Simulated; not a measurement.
The system is MnPt.

```
Pt Mn
1.0
     2.83000    0.00000    0.00000
     0.00000    2.83000    0.00000
     0.00000    0.00000    3.66000
Pt Mn
1 1
Direct
  0.50000 0.50000 0.50000
  0.00000 0.00000 0.00000
```

* Program: an electronic-structure code
* Task: relaxation of cell and atoms
* Functional: PBEsol
* Dispersion: D4
* Potentials or basis: built-in PAW
* Cutoff: 420 eV (not typed: the program's choice for these potentials)
* k mesh: 9 × 9 × 7
* Occupations: fermi-dirac, width 0.05 eV
* Spin: collinear spin, ferromagnetic start
* Starting moments: [0.0, 4.0] μB

At the start: volume 14.66 Å³/atom.

Q: Where does the relaxation end?

A: It ends after 8 steps and the volume is 14.21 Å³/atom (-3.1 %); space group P4/mmm (No. 123, to 0.05 Å); moment 4.29 μB per cell.

Step by step:
| step | energy change (eV) | largest force (eV/Å) | volume (Å³) |
| --- | --- | --- | --- |
| 1 | 0.0000 | 0.0000 | 29.31 |
| 2 | -0.0261 | 0.0000 | 27.53 |
| 3 | -0.0342 | 0.0000 | 28.18 |
| 4 | -0.0360 | 0.0000 | 28.24 |
| 5 | -0.0432 | 0.0000 | 28.44 |
| 6 | -0.0438 | 0.0000 | 28.43 |
| 7 | -0.0440 | 0.0000 | 28.41 |
| 8 | -0.0436 | 0.0000 | 28.41 |

Final structure:
```
CELL_PARAMETERS angstrom
2.88004 0.00000 0.00000
0.00000 2.88004 0.00000
0.00000 0.00000 3.42555
ATOMIC_POSITIONS crystal
Pt 0.50000 0.50000 0.50000
Mn 0.00000 0.00000 0.00000
```

Caveat: the plane-wave basis is chosen anew once the cell has moved, so the energies of steps on either side of that aren't comparable; pairwise dispersion overbinds metals, which lowers pressure and volume; the PAW data sets come from PBE, with cores solved anew for the run's functional, which leaves a small shift of forces and pressure.

Cost: the PBEsol+D4 cell relaxation behind this (2 atoms in its input) took 83 s (wall time) on 2 threads of AMD EPYC (Zen 3), with a peak memory of 0.4 GiB. The command was `dft run input.yaml --threads 2 --pin off --max-ram 5632MiB --backend cpu --events-out ev --progress --plain --runs-dir out`. The host was shared with other jobs. The program was a development build.
